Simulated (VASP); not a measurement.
# Can a plain input be trusted? Relaxation of the atoms, 10 materials

Plain means here: the program's defaults. The error is the difference from a run with the tightest settings of the same material.

| Material | Functional | Tolerance | Energy: error (meV/atom) | Shortest distances from each atom, periodic images included: error (Å) | Worst error over its tolerance |
|---|---|---|---|---|---|
| AlN (P1) | LDA | energy within 2 meV/atom; shortest distances from each atom, periodic images included within 0.005 Å | 1.9 | 0.0007 | 0.95 |
| CoSi₂ (P1) | PBEsol+U | energy within 2 meV/atom; shortest distances from each atom, periodic images included within 0.005 Å | 20.5 | 0.0047 | 10 |
| CdSe (P1) | r2SCAN | energy within 10 meV/atom; shortest distances from each atom, periodic images included within 0.02 Å | 17 | 0.003 | 1.7 |
| MgO (I4mm) | PBE | energy within 10 meV/atom; shortest distances from each atom, periodic images included within 0.02 Å | 8 | 0.001 | 0.81 |
| SnO₂ (P1) | PBEsol | energy within 10 meV/atom; shortest distances from each atom, periodic images included within 0.02 Å | 6 | 0.002 | 0.62 |
| SnO₂ (sheet) | PBE | energy within 10 meV/atom; shortest distances from each atom, periodic images included within 0.02 Å | 8 | 0.006 | 0.75 |
| CsBr (molecule in box) | PBE | energy within 2 meV/atom; shortest distances from each atom, periodic images included within 0.005 Å | 11.8 | 0.0001 | 5.9 |
| MoS₂ (P1) | PBE | energy within 2 meV/atom; shortest distances from each atom, periodic images included within 0.005 Å | 12.7 | 0.0074 | 6.4 |
| Cu₂ (molecule in box) | PBE | energy within 2 meV/atom; shortest distances from each atom, periodic images included within 0.005 Å | 12.4 | 0.0082 | 6.2 |
| TlBr (molecule in box) | revPBE | energy within 2 meV/atom; shortest distances from each atom, periodic images included within 0.005 Å | 12.9 | 0.0024 | 6.5 |

6 of the 10 plain inputs miss the tolerance; the largest miss is CoSi₂ (P1), at 10 times it.

## A tuned input: CoSi₂ (P1), relaxation of the atoms

PBEsol, DFT+U; PAW potentials Co, Si (PBE set).

INCAR:
```
  ALGO = Normal
  EDIFF = 1E-4
  EDIFFG = -0.05
  ENCUT = 430
  GGA = PS
  GGA_COMPAT = F
  IBRION = 2
  ISIF = 2
  ISMEAR = 1
  ISPIN = 2
  KPAR = 4
  LASPH = T
  LCHARG = F
  LDAU = T
  LDAUJ = 0 0
  LDAUL = 2 -1
  LDAUTYPE = 2
  LDAUU = 6 0
  LMAXMIX = 4
  LORBIT = 11
  LREAL = F
  LWAVE = F
  MAGMOM = 2 0 0
  NELM = 200
  NELMIN = 4
  NSW = 120
  PREC = Normal
  SIGMA = 0.1
```

KPOINTS:
```
Automatic mesh
0
Gamma
  8 8 8
  0 0 0
```

POSCAR:
```
CoSi2
1.0
    0.0000000000      2.6780000000      2.6780000000
    2.6780000000      0.0000000000      2.6780000000
    2.6780000000      2.6780000000      0.0000000000
Co Si
1 2
Direct
   -0.0165900000      0.0040970000      0.0161610000
    0.7455710000      0.7548100000      0.7620620000
    0.2639850000      0.2775190000      0.2351070000
```

Commands:
```
cat potpaw_PBE.64/Co/POTCAR potpaw_PBE.64/Si/POTCAR > POTCAR
mpirun -np 4 vasp_std > vasp.out
```

Space groups are those of the cells as run; some cells were distorted on purpose.

Wall-clock times: LDA relaxation (4 atoms), 14 min on 2 MPI ranks; PBEsol relaxation (6 atoms), 26 min on 8 MPI ranks; PBE relaxation (5 runs, 2 to 6 atoms), 4.7 to 98 min each on 1 to 8 MPI ranks; PBEsol+U relaxation (3 atoms), 44 min on 4 MPI ranks; revPBE relaxation (2 atoms), 63 min on one MPI rank; r2SCAN relaxation (4 atoms), 2.6 h on 2 MPI ranks. They ran on various Intel Xeon processors. Each time covers all that its run computed. The hosts were shared with other jobs, which can slow a run.
